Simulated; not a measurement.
## TiNi under strain

All numbers below come from an electronic-structure code, DFT r2SCAN, scalar-relativistic, plane waves, PAW. Run with 500 eV cutoff, 18×18×18 k-mesh, Gaussian smearing of 0.10 eV, no spin polarisation.

Starting point, cell and atoms relaxed:

```
CELL_PARAMETERS angstrom
2.98879 0.00000 0.00000
0.00000 2.98879 0.00000
0.00000 0.00000 2.98879
ATOMIC_POSITIONS crystal
Ti 0.50000 0.50000 0.50000
Ni 0.00000 0.00000 0.00000
```

Deformation: all cell vectors scaled alike, the atoms relaxed, all within the symmetry that the strain leaves. Energies are extrapolated to zero smearing. On this cell's mesh the reference holds a stress of up to 0.14 GPa.

| strain (%) | ΔE (meV/atom) | a (Å) | b (Å) | c (Å) |
| --- | --- | --- | --- | --- |
| -4.5 | 150.0 | 2.854 | 2.854 | 2.854 |
| -3.0 | 62.9 | 2.899 | 2.899 | 2.899 |
| -1.5 | 14.6 | 2.944 | 2.944 | 2.944 |
| +0.0 | 0.0 | 2.989 | 2.989 | 2.989 |
| +1.5 | 14.7 | 3.034 | 3.034 | 3.034 |
| +3.0 | 54.6 | 3.078 | 3.078 | 3.078 |
| +4.5 | 116.3 | 3.123 | 3.123 | 3.123 |

(1) What stiffness (1/V) d²E/dε² at zero strain does a cubic fit over all points give?

## Answers

(1) A cubic fit gives (1/V) d²E/dε² = 1579 GPa at zero strain (nine times the bulk modulus at fixed shape).

Timing: 7 of the runs behind this (r2SCAN single point; inputs of 2 atoms) took 9.5 to 14 s of wall time each (median 11 s), on one thread of Arm Neoverse V2 or Intel Xeon Platinum 8488C (Sapphire Rapids). Launch command: `dft run input.yaml --threads 1 --pin off --max-ram 2560MiB --backend cpu --events-out ev --progress --plain --runs-dir out`. The hosts were shared, and the program was a development build.
